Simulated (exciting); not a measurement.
LiBr:

```
CELL_PARAMETERS angstrom
0.00000 2.75065 2.75065
2.75065 0.00000 2.75065
2.75065 2.75065 0.00000
ATOMIC_POSITIONS crystal
Br 0.50000 0.50000 0.50000
Li 0.00000 0.00000 0.00000
```

Base run:

| Property | Result |
| --- | --- |
| Program | exciting sodium |
| Functional | BLYP |
| Potentials or basis | all-electron LAPW+lo, shipped species files, valence relativity zora |
| rgkmax | 7.6 |
| k mesh | 8 × 8 × 8 |
| Occupations | gaussian, width 0.05 eV |
| Spin | no spin polarisation |

Its results: band gap on the k mesh 5.09 eV, direct.

**Question.** The run is repeated on the same cell with these changes: functional from BLYP to PBEsol; occupations from gaussian, width 0.05 eV to gaussian, width 0.1 eV. What comes out?

**Answer.** Band gap on the k mesh 4.77 eV, direct.

Caveats: this treatment of relativity tilts energy against volume in heavier elements, by up to 2 % in the volume.

Wall-clock times with 2 atoms in the input: PBEsol single point, 1.8 min; BLYP single point, 2.2 min. They ran on one thread of Arm Neoverse V2. The times give a sense of scale, and aren't a controlled comparison. The hosts were shared, so the times are rough.
